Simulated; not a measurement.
## Zr on a Ti site in BaTiO3, calculated

All numbers are calculated (PBEsol, no spin polarisation, no spin-orbit coupling; PAW set soft_2, 420 eV, k-mesh 2×2×2 shifted by half a step), not measured.

The relaxed host crystal (Kohn–Sham gap 2.14 eV):

```xyz
5
Lattice="3.9499 0.0000 0.0000 0.0000 2.8285 2.8387 0.0000 -2.8285 2.8387" Properties=species:S:1:pos:R:3 pbc="T T T"
Ba    0.0000    0.0000    0.0206
Ti    1.9750    0.0000    2.9322
O     1.9750    1.3892    4.1779
O     1.9750   -1.3892    4.1779
O     0.0000    0.0000    2.7705
```

Supercell of 30 atoms, rows of the matrix [[1,-1,-1],[-1,-1,-1],[0,1,-2]] times the cell vectors; Zr on a Ti site at (0.500, 0.516, 0.516) in fractions of the cell above. Atoms are relaxed at the host's cell. The cell loses 1 of its 6 Ti, so this is a heavily doped crystal.

Distances from the Zr atom (Å), by shell of the perfect crystal:

```csv
shell,perfect crystal,"relaxed, charge 0"
2 O,1.87,2.05 (2.04 to 2.05)
2 O,1.98,2.05
2 O,2.15,2.11
```

| charge | gap of the cell on the mesh (eV) | carriers |
| --- | --- | --- |
| 0 | 2.38 | none in the bands |

On this mesh the host's own supercell has a gap of 2.32 eV.

Formation energy of the neutral defect: -0.57 eV, taking atoms from and to the elements' standard states (no corrections for gases), so it belongs to those chemical potentials alone.

A negative value doesn't mean that the atoms enter by themselves: with the elements as reservoirs, compounds of them would form first.

Caveats: semilocal functionals make gaps too small, which shifts levels too; small supercell, so energies and levels can be off by tenths of an eV; the atoms kept the symmetry of the start, so a distorted state could lie lower.

Cost: 4 of the runs behind this (inputs of 5 to 30 atoms) took 4.7 to 33 s of wall time each, on 8 threads of Arm Neoverse V2. Among them: PBEsol single point (30 atoms), 5.1 s; PBEsol cell relaxation (5 atoms), 15 s; PBEsol relaxation (30 atoms), 33 s. Launch command: `dft run input.yaml --threads 8 --pin off --max-ram 16384MiB --backend cpu --events-out ev --progress --plain --runs-dir out`. This isn't a like-for-like benchmark. The machines were shared, so the times are rough. The program was a development build.
